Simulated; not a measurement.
Set up this calculation, as the native input.

```yaml
Task: single point
Functional: r2SCAN0
Potentials_or_basis: built-in PAW
Cutoff: "500 eV (not typed: the program's choice for these potentials)"
k_mesh: 5 × 5 × 3
Occupations: fermi-dirac, width 0.1 eV
Spin: spin-orbit coupling, no magnetisation
```

SnS2 (Berndtite-2T):

```
CELL_PARAMETERS angstrom
3.81254 0.00000 0.00000
-1.90627 3.30176 0.00000
0.00000 0.00000 6.14784
ATOMIC_POSITIONS crystal
Sn 0.00000 0.00000 0.00000
S 0.66667 0.33333 0.75000
S 0.33333 0.66667 0.25000
```

The cell isn't the ideal one: volume scaled by 1.15.

These files were run (other wordings do the same):

input.yaml

```yaml
crystal:
  lattice: { a: 3.81254228, b: 3.81254228, c: 6.1478423, alpha: 90.0, beta: 90.0, gamma: 120.0 }
  space_group: 164
  reduce_to_primitive: true
  atoms:
    - { symbol: Sn, wyckoff: "1a", position: [0.0, 0.0, 0.0] }
    - { symbol: S, wyckoff: "2d", position: [0.6666666667, 0.3333333333, 0.75] }
hamiltonian:
  xc: r2scan0
  pseudopotentials: { kind: paw_fr }
magnetization:
  noncollinear: true
  spin_orbit: true
kpoints:
  mp_grid: { grid: [5, 5, 3] }
scf:
  occupations: { method: fermi_dirac, width: 0.1 }
output:
  forces: true
  stress: true
  eigenvalues: true
```

Potentials or basis: built-in PAW.

The run is started by

```bash
$ dft run input.yaml --threads 2 --pin off --max-ram 5120MiB --backend cpu --events-out ev --progress --plain --runs-dir out
```

Results of the run:

- Pressure: -9.5 GPa
- Largest force: 1.543 eV/Å
- Band gap on the k mesh: 2.84 eV, indirect (least direct gap 2.95 eV)

Caveat: odd divisions of the mesh miss points on the zone boundary, where band edges often lie, so the gap on the mesh can be too wide; the PAW data sets come from PBE, with cores solved anew for the run's functional, which leaves a small shift of forces and pressure; the thresholds are loose for stress.

Run time: 86 s on 2 threads of AMD EPYC 9R45 96-Core Processor (Zen 5), with other jobs on the host, peak memory 3.1 GiB.
